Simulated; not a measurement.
Rb2Si3SnO9: field gradients at two levels of theory

Cell: a measured structure from the Crystallography Open Database (COD), its atoms then relaxed with PBE in this cell.

Space group P6_3/m (No. 176); a = 6.9430, c = 10.0400 Å, γ = 120.00°.

```csv
site,Wyckoff,site symmetry,x,y,z
Rb,4f,3..,0.3333,0.6667,0.0579
Si,6h,m..,0.3828,0.2519,0.2500
Sn,2b,-3..,0.0000,0.0000,0.0000
O13,6h,m..,0.4882,0.0848,0.2500
O19,12i,1,0.2551,0.2337,0.1131
```

One atom of each set is listed.

First run. Method: Kohn–Sham DFT, PBE, plane waves and PAW, scalar-relativistic, 420 eV cutoff, Γ-centred 4×4×3 k-points, Fermi–Dirac smearing 0.02 eV.

| site | V_zz (10²¹ V/m²) | η |
| --- | --- | --- |
| Rb | 7.83 | 0.00 |
| Si | 3.28 | 0.87 |
| Sn | -1.60 | 0.00 |
| O13 | 7.95 | 0.44 |
| O19 | 8.03 | 0.35 |

Second run. The same atoms and settings, except that the functional is r2SCAN and the cutoff is 500 eV.

Question: Given the first result, estimate the second.

Answer: 

```tsv
site	V_zz	η	change of V_zz
Rb	8.16	0.00	+0.33
Si	3.29	0.89	+0.01
Sn	-1.34	0.00	+0.26
O13	7.84	0.45	-0.11
O19	7.83	0.35	-0.20
```

The largest change of V_zz is on Rb, from 7.83 to 8.16. In per cent, |V_zz| changes by +4 on Rb, 0 on Si, -16 on Sn, -2 to -1 on O (all sites that start above 0.5). Isomer shifts (Sn against SnO₂, from the density at the nucleus and a line fitted to measured compounds for each functional; the lines scatter by about 0.1 mm/s, so smaller changes between functionals mean little): Sn -0.29 → -0.27 mm/s.

Without spin–orbit coupling (the program notes it for Rb and Sn) the gradients can shift by some per cent, and by up to a factor of two, as the program warns.
For the first run: At this cell the principal stresses reach 5 GPa in size with PBE, which can matter for small gradients.
For the second run: The largest force is 0.4 eV/Å, so the atoms aren't at the calculated equilibrium and relaxing them would move these values. With these PAW files V_zz is typically within 2 to 3 % of all-electron values, but misses above 10 % occur on Sn.

Of two timed runs behind this (inputs of 30 atoms), the shorter needed 75 s of wall time and the longer 1.9 min, on one thread of Arm Neoverse V2. Launch command: `dft run input.yaml --threads 1 --pin off --max-ram 3072MiB --backend cpu --events-out ev --progress --plain --runs-dir out`. The hosts were shared with other jobs. The program was a development build.
